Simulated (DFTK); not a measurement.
# InAs (P6_3mc) in DFTK: reference runs

Aim: a first look at InAs with PBEsol, on the cell as given.

Everything below comes from runs of DFTK 0.8.2. Logs are shortened: lines on timing, memory, paths and dates and some standing lists are left out, and cuts for length are marked.

## (1) The structure

It takes space group P6_3mc (No. 186, hexagonal). Conventional cell: a = 4.311 Å, b = 4.311 Å, c = 7.089 Å, α = 90.00°, β = 90.00°, γ = 120.00°. In (site symmetry 3m) is surrounded by 4 As at 2.64 to 2.65 Å. As (site symmetry 3m) has 4 In at 2.64 to 2.65 Å as nearest neighbours.

Measurements of this composition are mostly on another form, of space group No. 216.

## (2) Single point, PBEsol

run.jl reads:

```julia
using DFTK
using PseudoPotentialData
using Unitful, UnitfulAtomic
using LinearAlgebra, Printf
include("save.jl")
disable_threading()

# lattice vectors are the columns
lattice = austrip(1u"Å") * [  4.3113997005  -2.1556998503            0.0;
                      0.0   3.7337816665            0.0;
                      0.0            0.0     7.08878558]
symbols   = [:In, :In, :As, :As]
positions = [[0.3333333333, 0.6666666667, 0.00058814],
             [0.6666666667, 0.3333333333, 0.50058814],
             [0.3333333333, 0.6666666667, 0.37491186],
             [0.6666666667, 0.3333333333, 0.87491186]]
pseudopotentials = PseudoFamily("dojo.nc.sr.pbesol.v0_4_1.standard.upf")
elements = Dict(s => ElementPsp(s, pseudopotentials) for s in unique(symbols))
atoms    = [elements[s] for s in symbols]

build_model(lattice, positions; symmetries=true) =
    model_DFT(lattice, atoms, positions;
              functionals=PBEsol(),
              temperature=austrip(0.05u"eV"),
              smearing=Smearing.FermiDirac(),
              symmetries)
Ecut  = 42.0  # hartree
kgrid = [7, 7, 4]
tol   = 1e-6
to_GPa = ustrip(uconvert(u"GPa", 1u"hartree/bohr^3"))

model = build_model(lattice, positions)
basis = PlaneWaveBasis(model; Ecut, kgrid)
display(basis)
scfres = self_consistent_field(basis;
                               tol,
                               nbandsalg=AdaptiveBands(model; n_bands_converge=35))
display(scfres.energies)
@printf "Fermi level: %.6f eV\n" ustrip(auconvert(u"eV", something(scfres.εF, NaN)))
forces = compute_forces_cart(scfres)
println("Forces (eV/Å)")
for (s, f) in zip(symbols, forces)
    @printf "%-3s %12.6f %12.6f %12.6f\n" s ustrip.(auconvert.(u"eV/Å", f))...
end
stress = compute_stresses_cart(scfres)
println("Stress (GPa)")
display(round.(stress * to_GPa; digits=4))
println("Levels at the first k-point (eV): ", round.(ustrip.(auconvert.(u"eV", scfres.eigenvalues[1][1:scfres.n_bands_converge])); digits=4))
save_scf!(scfres; forces, stress)
```

Potentials or basis: dojo.nc.sr.pbesol.v0_4_1.standard.upf (PBEsol).

Started as:

```
$ julia --threads=1 run.jl  # save.jl only writes the numbers to a file and isn't shown; printed stress counts tension as positive; times include loading and compiling
```

The log of the run:

```text
PlaneWaveBasis discretization:

    Ecut                 : 42.0 Ha
    fft_size             : (50, 50, 90), 225000 total points
    kgrid                : MonkhorstPack([7, 7, 4])
    num.   red. kpoints  : 196
    num. irred. kpoints  : 32

    Discretized Model(gga_x_pbe_sol+gga_c_pbe_sol, 3D):
        lattice (in Bohr)    : [8.14736   , -4.07368  , 0         ]
                               [0         , 7.05582   , 0         ]
                               [0         , 0         , 13.3959   ]
        unit cell volume     : 770.08 Bohr³

        atoms                : As₂In₂
        pseudopot. family    : PseudoFamily("dojo.nc.sr.pbesol.v0_4_1.standard.upf")

        num. electrons       : 56
        spin polarization    : none
        temperature          : 0.0018375 Ha
        smearing             : DFTK.Smearing.FermiDirac()

        terms                : Kinetic()
                               AtomicLocal()
                               AtomicNonlocal()
                               Ewald(nothing)
                               PspCorrection()
                               Hartree()
                               Xc(gga_x_pbe_sol, gga_c_pbe_sol)
                               Entropy()
n     Energy            log10(ΔE)   log10(Δρ)   Diag   Δtime
---   ---------------   ---------   ---------   ----   ------
  1   -344.4669852480                   -0.85    5.4    65.1s
  2   -344.4866889937       -1.71       -1.35    1.1    28.7s
  3   -344.4885435894       -2.73       -1.71    3.1    42.7s
  4   -344.4885938996       -4.30       -2.37    1.0    27.8s
  5   -344.4886024757       -5.07       -2.77    3.1    34.2s
  6   -344.4886044416       -5.71       -3.12    2.4    38.4s
  7   -344.4886048164       -6.43       -3.58    1.7    36.9s
  8   -344.4886048832       -7.18       -4.33    2.6    44.1s
  9   -344.4886048876       -8.36       -4.80    3.2    45.6s
 10   -344.4886048877       -9.77       -5.31    2.3    36.1s
 11   -344.4886048877      -10.81       -5.38    3.0    45.9s
 12   -344.4886048878      -11.01       -6.32    1.0    29.8s
Energy breakdown (in Ha):
    Kinetic             235.8402377
    AtomicLocal         -290.4208791
    AtomicNonlocal      -133.8892585
    Ewald               -183.2526082
    PspCorrection       7.8495737
    Hartree             106.0632313
    Xc                  -86.6788580
    Entropy             -0.0000438

    total               -344.488604887750
Fermi level: 3.796326 eV
Forces (eV/Å)
In      0.000002     0.000001     0.003437
In     -0.000000     0.000002     0.003437
As      0.000003     0.000002    -0.003526
As     -0.000000     0.000004    -0.003526
Stress (GPa)
3×3 StaticArraysCore.SMatrix{3, 3, Float64, 9} with indices SOneTo(3)×SOneTo(3):
 0.5145  -0.0     0.0
 0.0      0.5145  0.0
 0.0     -0.0     0.6129
Levels at the first k-point (eV): [-31.2943, -31.2943, -31.2917, -31.2917, -31.2917, -31.2917, -31.2847, -31.2847, -31.2844, -31.2844, -10.7087, -10.5984, -10.5951, -10.5951, -10.5771, -10.5771, -10.496, -10.496, -10.4753, -10.4753, -7.975, -6.5964, -1.9331, 2.7612, 2.7612, 3.3394, 3.6735, 3.7751, 3.7751, 4.3639, 7.4731, 7.4731, 7.7637, 9.0146, 9.0146]
```

Wall time 14 min (1 thread of Intel Xeon Platinum 8259CL at 2.50GHz (Skylake/Cascade Lake), shared host); peak memory 3.6 GiB.

What came out:

```yaml
Free_energy: -9374.0125 eV
Pressure: -0.5 GPa
Largest_force: 0.004 eV/Å
Band_gap_on_the_k_mesh: none (metal or under the smearing width)
```

Forces on the atoms (eV/Å):
```
In   0.000  0.000  0.003
In   0.000  0.000  0.003
As   0.000  0.000 -0.004
As   0.000  0.000 -0.004
```

Caveat: this crystal is a semiconductor, whose small gap the functional closes, so the metal is an error of the method.
